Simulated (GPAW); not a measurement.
Cr:

```
CELL_PARAMETERS angstrom
2.71400 0.00000 0.00000
-1.35700 2.35039 0.00000
0.00000 0.00000 4.41000
ATOMIC_POSITIONS crystal
Cr 0.66667 0.33333 0.75000
Cr 0.33333 0.66667 0.25000
```

This isn't the form of Cr at room conditions, which is bcc.

Base run:

```yaml
Program: GPAW 26.7.0
Functional: PBEsol
Potentials_or_basis: PAW data sets generated in the run's folder for this functional
Cutoff: 600 eV
Basis: pw
k_mesh: 10 × 10 × 5
Occupations: fermi-dirac, width 0.05 eV
Spin: collinear spin, ferromagnetic start
Starting_moments: "[3.0, 3.0] μB"
Hubbard_terms: Cr d U = 1 eV
```

Its results: pressure -19.2 GPa; net moment 4.02 μB per cell; site moments Cr +1.82 μB.

**Question.** The run is repeated on the same cell with these changes: hubbard terms from Cr d U = 1 eV to Cr d U = 4 eV. What comes out?

**Answer.** Pressure 47.5 GPa; net moment 8.98 μB per cell; site moments Cr +3.85 μB.

Caveats: the U is typed as a test and isn't derived for this compound; the pressure on the cell as given is tens of GPa (some runs).

Not every run made on this cell is shown here.

Run times: of two timed runs behind this (PBEsol+U band structure; inputs of 2 atoms), the shorter took 50 s of wall time and the longer 52 s, on one thread of AMD EPYC 7R43 (Zen 3). The hosts were shared, so the times are rough.
